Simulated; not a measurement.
This script for a single point of GdAlGa, space group P-6m2 with the DFT code, driven from Python holds a mistake.

`gdalga_scf.py`:
```python
# -*- coding: utf-8 -*-
from pathlib import Path
import warnings

import dft as az

warnings.simplefilter("ignore", az.DeckWarning)

structure = (
    az.Lattice.from_parameters(4.44992603, 4.44992603, 3.714484, alpha=90, beta=90, gamma=120)
    .space_group(187)
    .atom("Gd", (2 / 3, 1 / 3, 0.0))
    .atom("Al", (0.0, 0.0, 0.5))
    .atom("Ga", (1 / 3, 2 / 3, 0.5))
    .moments(Gd=4.9)
)

base = (
    structure.calculation()
    .functional("pbesol")
    .occupations("methfessel_paxton", width=0.1)
    .spin("collinear")
    .basis(18 * az.Ha)
    .pseudopotentials("paw")
    .kpoints(spacing=0.4, center="monkhorst-pack")
    .populations()
    .forces()
)
out = base.run()
summary = out.report

n_atoms = len(summary["lattice"]["sites"])
print("F =", round(summary["free_energy_ev"], 4), "eV for", n_atoms, "atoms")
print("E(sigma -> 0) =", round(summary["energy_sigma0_ev"], 4), "eV, TS =", round(summary["entropy_ts_ev"], 5), "eV")
print("closed by", summary["closed_by"], "after", summary["n_iterations"], "iterations")

files = Path(out.write_results("tables"))
print((files / "populations.tsv").read_text())

print("forces (eV/A)")
for site, force in zip(out.lattice.sites, summary["forces_ev_ang"]):
    print(f"  {site.symbol:2s} {force[0]:9.4f} {force[1]:9.4f} {force[2]:9.4f}")
```

```console
$ python gdalga_scf.py
Traceback (most recent call last):
  File "gdalga_scf.py", line 29, in <module>
    out = base.run()
  ...
dft.errors.InputError: .kpoints: center="monkhorst-pack" beside spacing= or density=, whose divisions the engine derives: the centring is half a step where a division is even and none where it is odd, and no deck key says so. Give the divisions (mesh= or length=), or center="gamma", with shift=0.5 for a mesh half a step off Γ  [kpoints.mp_grid.shift]
```
(Library frames cut from the traceback.)

Why does it end like this?

The fault: a Monkhorst-Pack centre can't go with a spacing. Mended:

```diff
--- before
+++ after
@@ -24,3 +24,3 @@
     .pseudopotentials("paw")
-    .kpoints(spacing=0.4, center="monkhorst-pack")
+    .kpoints(mesh=(6, 6, 6))
     .populations()
```

With that change:

```console
$ python gdalga_scf.py
F = -13497.495 eV for 3 atoms
E(sigma -> 0) = -13497.4949 eV, TS = 0.00041 eV
closed by deck_thresholds after 12 iterations
# site	symbol	l	j	q_up	q_dn
# orbitals = lowdin
# n_electrons = 34.000000
# spilling = 0.001753
# projection_atom_Gd: [Kr 4d10] 4f7 5s2 5p6 5d1 6s2
0	Gd	0_5S	-	0.970827	0.974550
0	Gd	0_6S	-	0.165811	0.151033
0	Gd	1_5P	-	2.985707	2.976527
0	Gd	2_5D	-	1.330407	0.995492
0	Gd	3_4F	-	6.992071	0.106692
1	Al	0_3S	-	0.389286	0.407639
1	Al	1_3P	-	1.053868	1.049971
2	Ga	0_4S	-	0.524763	0.543152
2	Ga	1_4P	-	1.174032	1.170656
2	Ga	2_3D	-	4.989415	4.988505

forces (eV/A)
  Gd    0.0000    0.0000    0.0000
  Al   -0.0000    0.0000   -0.0000
  Ga    0.0000    0.0000    0.0000
```

Reading the output:
- Total energies depend on the potentials; only differences at equal settings carry meaning. A total without «per atom» is that of the cell as typed.
- Open f shells: without a Hubbard U, without spin-orbit coupling; the state reached hangs on the start and needn't be the lowest.
- For a metal this k-point mesh is coarse: on a finer one energies can move by several to tens of meV an atom and pressures by half a GPa or more, differences at one mesh by less.
- The structure comes from a database of computed cells and needn't be a stable or known phase.
- Cost: of the order of 18 core-seconds.

(A comment or docstring line of the script was reworded after the run, the code is as it ran; lines on the test bed's own set-up are left out of the output.)
